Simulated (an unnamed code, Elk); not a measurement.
Core-level binding energy of Zr in ZrS

```
CELL_PARAMETERS angstrom
0.00000 2.62500 2.62500
2.62500 0.00000 2.62500
2.62500 2.62500 0.00000
ATOMIC_POSITIONS crystal
Zr 0.00000 0.00000 0.00000
S 0.50000 0.50000 0.50000
```

The cell is entry 9008781 of the Crystallography Open Database, unrelaxed; the entry departs somewhat from later or room-temperature determinations.

Level of theory: DFT with LDA, scalar-relativistic, in Elk 11.2.3 (with local patches); a Γ-centred 7×7×7 k mesh, Fermi–Dirac smearing of 0.027 eV, R·Kmax = 7, lmax = 8, sphere radii Zr 2.55, S 2.15 bohr, no spin polarisation. all-electron APW+lo with Dirac cores.

Elk's basis wasn't converged run by run.

Part or all of an electron is taken from a core state of atom 1 (Zr) and put into the lowest empty bands, so the cell stays neutral. The hole repeats at 3.7 Å and is shared by both spins, which makes its energy higher than that of a spin-polarised hole, most of all for deep s shells.

PAW puts the pressure of this cell at -9.03 GPa.

```tsv
hole	ground-state level below the Fermi level (eV)	ΔE per electron (eV)	level below the new Fermi level (eV)	valence charge drawn into the sphere (e)
0.50 in 3d5/2	169.20	?	?	0.527
1.00 in 3d5/2	169.20	178.72	188.24	1.079
```

Problem. Fill in "ΔE per electron (eV)" for the row "0.50 in 3d5/2".

Solution. 173.89.

Problem. Fill in "level below the new Fermi level (eV)" for the row "0.50 in 3d5/2".

Solution. 178.68.

Problem. Which two entries should agree by Slater's transition-state argument, and do they?

Solution. The level at half a hole and the energy of the whole hole: 178.68 against 178.72 eV, a difference of -0.04 eV. The whole hole costs 9.5 eV more than the depth of the ground-state level.

Problem. What does the unnamed code give on PAW files with a hole dataset, in the same cell and mesh (cutoff 420 eV, files made under PBE, valence with spin)?

Solution. 3d 179.18 eV. For p, d and f shells these are weighted means of the spin–orbit lines, which lie above the line of higher j. The two programs treat the hole's spin and the core's relativity in different ways, so their absolute values needn't agree.

The f density of states in the atom's sphere (states/eV, from each run's Fermi level), which dipole absorption from the hole's shell reaches:

```tsv
E (eV)	ground state	whole hole
-1.0	0.008	0.009
-0.5	0.011	0.009
0.0	0.010	0.011
0.5	0.009	0.012
1.0	0.014	0.010
1.5	0.014	0.008
2.0	0.012	0.009
2.5	0.012	0.008
3.0	0.013	0.006
3.5	0.011	0.006
4.0	0.009	0.005
4.5	0.004	0.010
5.0	0.013	0.016
5.5	0.014	0.008
6.0	0.003	0.002
6.5	0.006	0.016
7.0	0.031	0.034
7.5	0.043	0.043
8.0	0.051	0.050
8.5	0.044	0.038
9.0	0.041	0.040
9.5	0.034	0.026
```

Wall-clock times with 2 atoms in the input: unnamed code, 2.2 s, on one thread of Intel Xeon 6975P-C (Granite Rapids). The times give a sense of scale. The hosts were shared, and the unnamed code was a development build.
